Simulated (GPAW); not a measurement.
# Ge (Ia-3) in GPAW: a series of runs

Aim: see how the results for Ge move with the level of theory and the settings. Levels: PBEsol, PBEsol+D3, PBEsol+D3(BJ). Tasks: relaxation of cell and atoms.

Program: GPAW 26.7.0. These are calculated values, not measurements. Logs are shortened: lines on timing, memory, paths and dates and some standing lists are left out, and cuts for length are marked. The log counts tension as positive stress, the text compression.

### 1 Starting point

Symmetry: Ia-3, No. 206, cubic system. Conventional cell: a = 6.968 Å, b = 6.968 Å, c = 6.968 Å, α = 90.00°, β = 90.00°, γ = 90.00°. Ge (site symmetry 3) is surrounded by 4 Ge at 2.43 to 2.51 Å.

This isn't the form of Ge at room conditions, which is diamond.

### 2 Relaxation of cell and atoms, PBEsol

File run.py:

```python
from ase import Atoms
from ase.filters import FrechetCellFilter
from ase.io import write
from ase.optimize import BFGS
from gpaw import GPAW, PW, setup_paths

setup_paths.insert(0, '.')

atoms = Atoms(['Ge', 'Ge', 'Ge', 'Ge', 'Ge', 'Ge', 'Ge', 'Ge'],
              cell=[[-3.48417028, 3.48417028, 3.48417028],
                    [3.48417028, -3.48417028, 3.48417028],
                    [3.48417028, 3.48417028, -3.48417028]],
              scaled_positions=[[0.29889908, 0.29889908, 0.29889908],
                                [0.0, 0.20110092, 0.5],
                                [0.20110092, 0.5, 0.0],
                                [0.5, 0.0, 0.20110092],
                                [0.70110092, 0.70110092, 0.70110092],
                                [0.0, 0.79889908, 0.5],
                                [0.79889908, 0.5, 0.0],
                                [0.5, 0.0, 0.79889908]],
              pbc=True)

calc = GPAW(mode=PW(600),
            xc='PBEsol',
            kpts={'size': (6, 6, 6), 'gamma': True},
            occupations={'name': 'fermi-dirac', 'width': 0.05},
            nbands=32,
            convergence={'density': 1e-05, 'forces': 0.0001},
            maxiter=150,
            txt='gpaw.txt')
atoms.calc = calc
opt = BFGS(FrechetCellFilter(atoms), trajectory='relax.traj', logfile='-')
done = opt.run(fmax=0.02, steps=60)
calc.write('gs.gpw')
write('result.traj', atoms)
print('Converged:', done)
print('Cell:', atoms.cell.cellpar().round(4))
print('Volume:', round(atoms.get_volume(), 4))
print(atoms.get_scaled_positions().round(5))
```

Potentials or basis: PAW data sets generated in the run's folder for this functional, pw.

On the command line:

```sh
gpaw-setup -f PBEsol Ge
OMP_NUM_THREADS=1 python run.py
```

gpaw.txt:

```text
__  _  _
 | _ |_)|_||  |
 |__||  | ||/\| - 26.7.0

Input parameters:
  mode=PW(ecut=600.0),
  convergence={'density': 1e-05, 'forces': 0.0001},
  kpts=MonkhorstPack(size=(6, 6, 6), gamma=True),
  maxiter=150,
  nbands=32,
  occupations=Occupations(name='fermi-dirac', width=0.05),
  xc=XC(name='PBEsol')

Diagonalizing LCAO Hamiltonian
Converting LCAO to pw mode

         Ge

                  Ge
         Ge
            GeGe
                Ge
                     Ge
                 Ge

Atoms  # Å, Bohr magnetons
|   | symbol |         x |         y |         z |    initial magnetic moments |
|---|--------|-----------|-----------|-----------|-----------------------------|
| 0 |     Ge |  1.041415 |  1.041415 |  1.041415 | ( 0.0000,  0.0000,  0.0000) |
| 1 |     Ge |  2.442755 |  1.041415 | -1.041415 | ( 0.0000,  0.0000,  0.0000) |
| 2 |     Ge |  1.041415 | -1.041415 |  2.442755 | ( 0.0000,  0.0000,  0.0000) |
| 3 |     Ge | -1.041415 |  2.442755 |  1.041415 | ( 0.0000,  0.0000,  0.0000) |
| 4 |     Ge |  2.442755 |  2.442755 |  2.442755 | ( 0.0000,  0.0000,  0.0000) |
| 5 |     Ge |  4.525586 | -1.041415 |  1.041415 | ( 0.0000,  0.0000,  0.0000) |
| 6 |     Ge | -1.041415 |  1.041415 |  4.525586 | ( 0.0000,  0.0000,  0.0000) |
| 7 |     Ge |  1.041415 |  4.525586 | -1.041415 | ( 0.0000,  0.0000,  0.0000) |

Unit cell  # Å
| periodic |         x |         y |         z |  lengths |     angles |
|----------|-----------|-----------|-----------|----------|------------|
|      yes | -3.484170 |  3.484170 |  3.484170 | 6.034760 | 109.471221 |
|      yes |  3.484170 | -3.484170 |  3.484170 | 6.034760 | 109.471221 |
|      yes |  3.484170 |  3.484170 | -3.484170 | 6.034760 | 109.471221 |
[... 157 lines left out ...]
|          8 |         1.935 |     2.000 |
|          9 |         1.935 |     2.000 |
|         10 |         2.876 |     2.000 |
|         11 |         2.876 |     2.000 |
|         12 |         2.876 |     2.000 |
|         13 |         5.196 |     2.000 |
[... 8 lines left out ...]
|         22 |        11.303 |     0.000 |
|         23 |        11.303 |     0.000 |
|        ... |               |           |
|         31 |        13.624 |     0.000 |

No gap
No difference between direct/indirect transitions

Stress tensor  # eV/Ang^3
|         x |         y |         z |
|-----------|-----------|-----------|
|  0.000834 | -0.000000 | -0.000000 |
| -0.000000 |  0.000834 | -0.000000 |
| -0.000000 | -0.000000 |  0.000834 |

Forces  # eV/Ang
|        x |        y |        z |
|----------|----------|----------|
| -0.13871 | -0.13871 | -0.13871 |  # Ge   0
|  0.13871 | -0.13871 |  0.13871 |  # Ge   1
| -0.13871 |  0.13871 |  0.13871 |  # Ge   2
|  0.13871 |  0.13871 | -0.13871 |  # Ge   3
|  0.13871 |  0.13871 |  0.13871 |  # Ge   4
| -0.13871 |  0.13871 | -0.13871 |  # Ge   5
|  0.13871 | -0.13871 | -0.13871 |  # Ge   6
| -0.13871 | -0.13871 |  0.13871 |  # Ge   7

Interpolating wave functions to new cell

        Ge
[... 138 lines left out ...]
convergence criteria:
- Maximum integral of absolute [dens]ity change: 1e-05 electrons / valence electron
- Maximum change in the atomic [forces] across last 2 cycles: 0.0001 eV/Ang OR
Maximum error relative to the maximum force is below inf
- Maximum [total energy] change in last 3 cyles: 0.0005 eV / valence electron
- Maximum integral of absolute [eigenst]ate change: 4e-08 eV^2 / valence electron
maximum number of iterations: 150

SCF iterations
|iter     | |      energy | eigst |  dens |force |
|---------|-|-------------|-------|-------|------|
|iter:   1| |  -38.501190 | -3.09 |       |      |
|iter:   2| |  -38.500691 | -5.39 | -2.29 |      |
|iter:   3| |  -38.498285c| -4.41 | -2.33 |      |
|iter:   4| |  -38.498273c| -6.21 | -3.25 |      |
|iter:   5| |  -38.498273c| -7.78c| -3.71 |      |
|iter:   6| |  -38.498273c| -8.57c| -4.83 |      |
|iter:   7| |  -38.498273c| -9.25c| -5.30c|      |
|iter:   8| |  -38.498273c|-10.14c| -6.04c|-4.65c|

Converged in 8 steps
Energy contributions relative to reference atoms: (reference = -456446.079505)

Energy contributions:
  Kinetic:          85.314754
  Coulomb:         -76.436708
  Zero:             -0.016098
  External:          0.000000
  Xc:              -47.353521
  Entropy:          -0.013399
  Spinorbit:         0.000000
  ----------------------------
  Free energy:     -38.504972
  Extrapolated:    -38.498273

dipole moment: (0.000867, 0.000867, 0.000867)  # |e|*Ang

Fermi level: 6.450
Eigenvalues  # (at kpt = [0.000, 0.000, 0.000])
| band index |      eig [eV] | occ [0-2] |
|------------|---------------|-----------|
|          0 |        -6.420 |     2.000 |
|        ... |               |           |
|          8 |         1.937 |     2.000 |
|          9 |         1.937 |     2.000 |
|         10 |         2.870 |     2.000 |
|         11 |         2.870 |     2.000 |
|         12 |         2.870 |     2.000 |
|         13 |         5.187 |     2.000 |
[... 8 lines left out ...]
|         22 |        11.306 |     0.000 |
|         23 |        11.306 |     0.000 |
|        ... |               |           |
|         31 |        13.603 |     0.000 |

No gap
No difference between direct/indirect transitions

Stress tensor  # eV/Ang^3
|         x |         y |         z |
|-----------|-----------|-----------|
|  0.001332 | -0.000000 | -0.000000 |
| -0.000000 |  0.001332 | -0.000000 |
| -0.000000 | -0.000000 |  0.001332 |

Forces  # eV/Ang
|        x |        y |        z |
|----------|----------|----------|
| -0.11071 | -0.11071 | -0.11071 |  # Ge   0
|  0.11071 | -0.11071 |  0.11071 |  # Ge   1
| -0.11071 |  0.11071 |  0.11071 |  # Ge   2
|  0.11071 |  0.11071 | -0.11071 |  # Ge   3
|  0.11071 |  0.11071 |  0.11071 |  # Ge   4
| -0.11071 |  0.11071 | -0.11071 |  # Ge   5
|  0.11071 | -0.11071 | -0.11071 |  # Ge   6
| -0.11071 | -0.11071 |  0.11071 |  # Ge   7

Interpolating wave functions to new cell

        Ge
[... 138 lines left out ...]
convergence criteria:
- Maximum integral of absolute [dens]ity change: 1e-05 electrons / valence electron
- Maximum change in the atomic [forces] across last 2 cycles: 0.0001 eV/Ang OR
Maximum error relative to the maximum force is below inf
- Maximum [total energy] change in last 3 cyles: 0.0005 eV / valence electron
- Maximum integral of absolute [eigenst]ate change: 4e-08 eV^2 / valence electron
maximum number of iterations: 150

SCF iterations
|iter     | |      energy | eigst |  dens |force |
|---------|-|-------------|-------|-------|------|
|iter:   1| |  -38.557015 | -1.89 |       |      |
|iter:   2| |  -38.548827 | -4.18 | -1.69 |      |
|iter:   3| |  -38.509517 | -3.21 | -1.73 |      |
|iter:   4| |  -38.509293 | -5.01 | -2.64 |      |
|iter:   5| |  -38.509292c| -6.55 | -3.10 |      |
|iter:   6| |  -38.509292c| -8.35c| -4.24 |      |
|iter:   7| |  -38.509292c| -8.43c| -4.70 |      |
|iter:   8| |  -38.509292c| -9.25c| -5.50c|      |
|iter:   9| |  -38.509292c|-10.15c| -6.39c|-4.88c|

Converged in 9 steps
Energy contributions relative to reference atoms: (reference = -456446.079505)

Energy contributions:
  Kinetic:          83.356013
  Coulomb:         -74.777338
  Zero:             -0.016467
  External:          0.000000
  Xc:              -47.064388
  Entropy:          -0.014223
  Spinorbit:         0.000000
  ----------------------------
  Free energy:     -38.516403
  Extrapolated:    -38.509292

dipole moment: (0.000867, 0.000867, 0.000867)  # |e|*Ang

Fermi level: 6.475
Eigenvalues  # (at kpt = [0.000, 0.000, 0.000])
| band index |      eig [eV] | occ [0-2] |
|------------|---------------|-----------|
|          0 |        -6.399 |     2.000 |
|        ... |               |           |
|          8 |         1.949 |     2.000 |
|          9 |         1.949 |     2.000 |
|         10 |         2.852 |     2.000 |
|         11 |         2.852 |     2.000 |
|         12 |         2.852 |     2.000 |
|         13 |         5.155 |     2.000 |
[... 8 lines left out ...]
|         22 |        11.317 |     0.000 |
|         23 |        11.317 |     0.000 |
|        ... |               |           |
|         31 |        13.526 |     0.000 |

No gap
No difference between direct/indirect transitions

Stress tensor  # eV/Ang^3
|         x |         y |         z |
|-----------|-----------|-----------|
|  0.003032 | -0.000000 | -0.000000 |
| -0.000000 |  0.003032 | -0.000000 |
| -0.000000 | -0.000000 |  0.003032 |

Forces  # eV/Ang
|        x |        y |        z |
|----------|----------|----------|
| -0.00880 | -0.00880 | -0.00880 |  # Ge   0
|  0.00880 | -0.00880 |  0.00880 |  # Ge   1
| -0.00880 |  0.00880 |  0.00880 |  # Ge   2
|  0.00880 |  0.00880 | -0.00880 |  # Ge   3
|  0.00880 |  0.00880 |  0.00880 |  # Ge   4
| -0.00880 |  0.00880 | -0.00880 |  # Ge   5
|  0.00880 | -0.00880 | -0.00880 |  # Ge   6
| -0.00880 | -0.00880 |  0.00880 |  # Ge   7

Interpolating wave functions to new cell

        Ge
[... 180 lines left out ...]
|          8 |         1.953 |     2.000 |
|          9 |         1.953 |     2.000 |
|         10 |         2.852 |     2.000 |
|         11 |         2.852 |     2.000 |
|         12 |         2.852 |     2.000 |
|         13 |         5.155 |     2.000 |
[... 8 lines left out ...]
|         22 |        11.323 |     0.000 |
|         23 |        11.323 |     0.000 |
|        ... |               |           |
|         31 |        13.523 |     0.000 |

No gap
No difference between direct/indirect transitions

Stress tensor  # eV/Ang^3
|         x |         y |         z |
|-----------|-----------|-----------|
|  0.003051 | -0.000000 | -0.000000 |
| -0.000000 |  0.003051 | -0.000000 |
| -0.000000 | -0.000000 |  0.003051 |

Forces  # eV/Ang
|        x |        y |        z |
|----------|----------|----------|
|  0.00108 |  0.00108 |  0.00108 |  # Ge   0
| -0.00108 |  0.00108 | -0.00108 |  # Ge   1
|  0.00108 | -0.00108 | -0.00108 |  # Ge   2
| -0.00108 | -0.00108 |  0.00108 |  # Ge   3
| -0.00108 | -0.00108 | -0.00108 |  # Ge   4
|  0.00108 | -0.00108 |  0.00108 |  # Ge   5
| -0.00108 |  0.00108 |  0.00108 |  # Ge   6
|  0.00108 |  0.00108 | -0.00108 |  # Ge   7

Interpolating wave functions to new cell

        Ge
[... 181 lines left out ...]
|          8 |         1.960 |     2.000 |
|          9 |         1.960 |     2.000 |
|         10 |         2.856 |     2.000 |
|         11 |         2.856 |     2.000 |
|         12 |         2.856 |     2.000 |
|         13 |         5.161 |     2.000 |
[... 8 lines left out ...]
|         22 |        11.339 |     0.000 |
|         23 |        11.339 |     0.000 |
|        ... |               |           |
|         31 |        13.531 |     0.000 |

No gap
No difference between direct/indirect transitions

Stress tensor  # eV/Ang^3
|         x |         y |         z |
|-----------|-----------|-----------|
|  0.002806 | -0.000000 | -0.000000 |
| -0.000000 |  0.002806 | -0.000000 |
| -0.000000 | -0.000000 |  0.002806 |

Forces  # eV/Ang
|        x |        y |        z |
|----------|----------|----------|
|  0.00969 |  0.00969 |  0.00969 |  # Ge   0
| -0.00969 |  0.00969 | -0.00969 |  # Ge   1
|  0.00969 | -0.00969 | -0.00969 |  # Ge   2
| -0.00969 | -0.00969 |  0.00969 |  # Ge   3
| -0.00969 | -0.00969 | -0.00969 |  # Ge   4
|  0.00969 | -0.00969 |  0.00969 |  # Ge   5
| -0.00969 |  0.00969 |  0.00969 |  # Ge   6
|  0.00969 |  0.00969 | -0.00969 |  # Ge   7

Interpolating wave functions to new cell

        Ge
[... 660 lines left out ...]
Forces  # eV/Ang
|        x |        y |        z |
|----------|----------|----------|
|  0.00593 |  0.00593 |  0.00593 |  # Ge   0
| -0.00593 |  0.00593 | -0.00593 |  # Ge   1
|  0.00593 | -0.00593 | -0.00593 |  # Ge   2
| -0.00593 | -0.00593 |  0.00593 |  # Ge   3
| -0.00593 | -0.00593 | -0.00593 |  # Ge   4
|  0.00593 | -0.00593 |  0.00593 |  # Ge   5
| -0.00593 |  0.00593 |  0.00593 |  # Ge   6
|  0.00593 |  0.00593 | -0.00593 |  # Ge   7

# Writing to gs.gpw (mode='')
```

Wall time 16 min (1 thread of Arm Neoverse V1, shared host); peak memory 0.63 GiB.

Results:

* Free energy: -38.5183 eV
* Relaxed volume: 20.96 Å³/atom
* Relaxed cell: a = 6.017 Å, b = 6.017 Å, c = 6.017 Å, α = 109.47°, β = 109.47°, γ = 109.47°
* Space group after relaxing (to 0.05 Å): Ia-3 (No. 206)
* Energy gained by relaxing: 2.3 meV/atom
* Ionic steps: 8
* Pressure after relaxing: 0.0 GPa
* Largest force after relaxing: 0.010 eV/Å
* Band gap on the k mesh: none (metal or under the smearing width)

Forces on the atoms (eV/Å):
```
Ge   0.006  0.006  0.006
Ge  -0.006  0.006 -0.006
Ge   0.006 -0.006 -0.006
Ge  -0.006 -0.006  0.006
Ge  -0.006 -0.006 -0.006
Ge   0.006 -0.006  0.006
Ge  -0.006  0.006  0.006
Ge   0.006  0.006 -0.006
```

The path:
```tsv
step	energy change (eV)	largest force (eV/Å)	pressure (GPa)	volume (Å³)
1	0.0000	0.2403	-0.13	169.18
2	-0.0059	0.1918	-0.21	169.17
3	-0.0169	0.0152	-0.49	169.04
4	-0.0171	0.0019	-0.49	168.96
5	-0.0174	0.0168	-0.45	168.79
6	-0.0179	0.0285	-0.32	168.41
7	-0.0183	0.0252	-0.13	167.94
8	-0.0185	0.0103	-0.01	167.70
```

Final structure:
```
CELL_PARAMETERS angstrom
-3.47398 3.47398 3.47398
3.47398 -3.47398 3.47398
3.47398 3.47398 -3.47398
ATOMIC_POSITIONS crystal
Ge 0.29536 0.29536 0.29536
Ge 0.00000 0.20464 0.50000
Ge 0.20464 0.50000 0.00000
Ge 0.50000 0.00000 0.20464
Ge 0.70464 0.70464 0.70464
Ge 0.00000 0.79536 0.50000
Ge 0.79536 0.50000 0.00000
Ge 0.50000 0.00000 0.79536
```

Caveat: the real-space grid changes only in steps as the cell moves.

### 3 Relaxation of cell and atoms, PBEsol+D3

Edit run.py of step 2 so:

```diff
@@ -1,2 +1,3 @@
 from ase import Atoms
+from ase.calculators.mixing import SumCalculator
 from ase.filters import FrechetCellFilter
@@ -4,2 +5,3 @@
 from ase.optimize import BFGS
+from dftd3.ase import DFTD3
 from gpaw import GPAW, PW, setup_paths
@@ -30,3 +32,3 @@
             txt='gpaw.txt')
-atoms.calc = calc
+atoms.calc = SumCalculator([calc, DFTD3(method='pbesol', damping='d3zero')])
 opt = BFGS(FrechetCellFilter(atoms), trajectory='relax.traj', logfile='-')
```

Potentials or basis: PAW data sets generated in the run's folder for this functional, pw.

On the command line:

```sh
gpaw-setup -f PBEsol Ge
OMP_NUM_THREADS=1 python run.py
```

It took 16 min on 1 thread of Arm Neoverse V1, shared host; peak memory 0.64 GiB.

It converged, with:

```yaml
Free_energy: -39.6429 eV
Relaxed_volume: 20.79 Å³/atom
Relaxed_cell: a = 6.001 Å, b = 6.001 Å, c = 6.001 Å, α = 109.47°, β = 109.47°, γ = 109.47°
Space_group_after_relaxing_to_0.05_Å: Ia-3 (No. 206)
Energy_gained_by_relaxing: 2.9 meV/atom
Ionic_steps: 8
Pressure_after_relaxing: 0.0 GPa
Largest_force_after_relaxing: 0.008 eV/Å
Band_gap_on_the_k_mesh: none (metal or under the smearing width)
Dispersion_energy_per_atom: -0.141 eV
```

Forces on the atoms (eV/Å):
```
Ge   0.005  0.005  0.005
Ge  -0.005  0.005 -0.005
Ge   0.005 -0.005 -0.005
Ge  -0.005 -0.005  0.005
Ge  -0.005 -0.005 -0.005
Ge   0.005 -0.005  0.005
Ge  -0.005  0.005  0.005
Ge   0.005  0.005 -0.005
```

Step by step:
```tsv
step	energy change (eV)	largest force (eV/Å)	pressure (GPa)	volume (Å³)
1	0.0000	0.2252	-0.68	169.18
2	-0.0055	0.1811	-0.72	169.10
3	-0.0177	0.0006	-0.86	168.62
4	-0.0184	0.0194	-0.83	168.44
5	-0.0198	0.0466	-0.67	167.89
6	-0.0213	0.0530	-0.40	167.17
7	-0.0225	0.0328	-0.09	166.51
8	-0.0229	0.0083	0.02	166.36
```

Final structure:
```yaml
crystal:
  lattice:
    - [-3.46468, 3.46468, 3.46468]
    - [3.46468, -3.46468, 3.46468]
    - [3.46468, 3.46468, -3.46468]
  atoms:
    - { symbol: Ge, position: [0.29526, 0.29526, 0.29526] }
    - { symbol: Ge, position: [0.00000, 0.20474, 0.50000] }
    - { symbol: Ge, position: [0.20474, 0.50000, 0.00000] }
    - { symbol: Ge, position: [0.50000, 0.00000, 0.20474] }
    - { symbol: Ge, position: [0.70474, 0.70474, 0.70474] }
    - { symbol: Ge, position: [0.00000, 0.79526, 0.50000] }
    - { symbol: Ge, position: [0.79526, 0.50000, 0.00000] }
    - { symbol: Ge, position: [0.50000, 0.00000, 0.79526] }
```

Levels at points of the mesh, in eV from the Fermi level:
| k point | band 13 | band 14 | band 15 | band 16 | band 17 | band 18 | band 19 | band 20 |
| --- | --- | --- | --- | --- | --- | --- | --- | --- |
| (0.00, 0.00, 0.00) | -3.72 | -1.36 | -1.36 | -0.80 | 1.62 | 1.62 | 1.62 | 3.90 |
| (0.50, 0.00, 0.00) | -1.97 | -1.97 | -1.14 | -1.14 | 0.38 | 0.38 | 1.80 | 1.80 |
| (0.50, 0.50, 0.00) | -1.97 | -1.97 | -1.14 | -1.14 | 0.38 | 0.38 | 1.80 | 1.80 |
| (0.50, 0.50, 0.50) | -2.47 | -1.60 | 0.45 | 0.45 | 0.45 | 1.48 | 2.41 | 2.83 |

Caveat: the real-space grid changes only in steps as the cell moves; pairwise dispersion overbinds metals, which lowers pressure and volume.

(Continued in part 2 of 2.)
